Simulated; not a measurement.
The system is ZnNi.

```
Zn Ni
1.0
     2.75418    0.00000    0.00000
     0.00000    2.75418    0.00000
     0.00000    0.00000    3.21400
Zn Ni
1 1
Direct
  0.50000 0.50000 0.50000
  0.00000 0.00000 0.00000
```

* Program: an electronic-structure code
* Task: relaxation of cell and atoms
* Functional: LDA
* Potentials or basis: all-electron LAPW, scalar-relativistic
* Basis error allowed: 0.001 eV/atom
* k mesh: 7 × 7 × 6
* Occupations: fermi-dirac, width 0.05 eV
* Spin: collinear spin, ferromagnetic start
* Starting moments: [0.0, 1.0] μB

At the start: volume 12.19 Å³/atom.

Question: Where does the relaxation end?

Answer: Over 7 steps the energy falls by 60.9 meV/atom and the volume is 11.04 Å³/atom (-9.4 %); space group P4/mmm (No. 123, to 0.05 Å); moment 0.00 μB per cell.

Step by step:
| step | energy change (eV) | largest force (eV/Å) | volume (Å³) |
| --- | --- | --- | --- |
| 1 | 0.0000 | 0.0000 | 24.38 |
| 2 | -0.1016 | 0.0000 | 22.95 |
| 3 | -0.1205 | 0.0000 | 21.88 |
| 4 | -0.1217 | 0.0000 | 22.09 |
| 5 | -0.1217 | 0.0000 | 22.09 |
| 6 | -0.1218 | 0.0000 | 22.09 |
| 7 | -0.1218 | 0.0000 | 22.09 |

Final structure:
```
Zn Ni
1.0
     2.63226    0.00000    0.00000
     0.00000    2.63226    0.00000
     0.00000    0.00000    3.18808
Zn Ni
1 1
Direct
  0.50000 0.50000 0.50000
  0.00000 0.00000 0.00000
```

Caveat: the k mesh is thin for a metal, which can move the energy by tens of meV per atom; the starting moments weren't kept.

Time and hardware: the LDA cell relaxation behind this (2 atoms in its input) took 60 s on 2 threads of Arm Neoverse V1, with a peak memory of 0.46 GiB. The command was `dft run input.yaml --threads 2 --pin off --max-ram 6144MiB --backend cpu --events-out ev --progress --plain --runs-dir out`. The host was shared, so the time is rough. The program was a development build.
